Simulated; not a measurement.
# AgI, one cell by several methods

```
Ag I
1.0
    -0.09101    2.98800    2.98800
     2.98800   -0.09101    2.98800
     2.98800    2.98800   -0.09101
Ag I
1 1
Direct
  0.00000 0.00000 0.00000
  0.50000 0.50000 0.50000
```

Atoms are numbered in the order listed.

The cell is COD entry 1509386, as deposited and not checked against the literature; nothing was relaxed. The listed cell was then made from it by scaling, straining or moving an atom.

No spin–orbit coupling, which matters for the heavy atoms here.

All numbers are computed: DFT, PBEsol, PAW with the program's default frozen-core files, scalar-relativistic; DFT, PBEsol, all-electron LAPW, scalar-relativistic.

For PAW: a Γ-centred 8×8×8 k mesh, Fermi–Dirac smearing of 0.02 eV, cutoff 420 eV, no spin polarisation; the PAW files were made with PBE, and the program remakes their frozen cores for this functional. LAPW targets a basis error of 0.25 meV/atom. The runs share mesh, smearing and spin set-up. Plane-wave (PAW) pressures include the program's estimate of the Pulay term.

Stress and pressure are positive in compression.

The change that made this cell: equal xy, yz and zx engineering shear strains of -3 %.

PAW results:

| quantity | PAW |
| --- | --- |
| pressure (GPa) | -1.70 |
| stress yz (GPa) | 0.32 |
| stress xz (GPa) | 0.32 |
| stress xy (GPa) | 0.32 |
| band gap (eV) | 0.478 |

Q: What does LAPW (all electrons) give for the same quantities?

A: 
```tsv
quantity	LAPW
pressure (GPa)	-1.69
stress yz (GPa)	0.32
stress xz (GPa)	0.32
stress xy (GPa)	0.32
band gap (eV)	0.478
```

Of two timed runs behind this (inputs of 2 atoms), the shorter took 4.6 s of wall time and the longer 21 s, on one thread of Intel Xeon Platinum 8375C (Ice Lake). Launch command: `dft run input.yaml --threads 1 --pin off --max-ram 3072MiB --backend cpu --events-out ev --progress --plain --runs-dir out`. The hosts were shared with other jobs. The program was a development build.
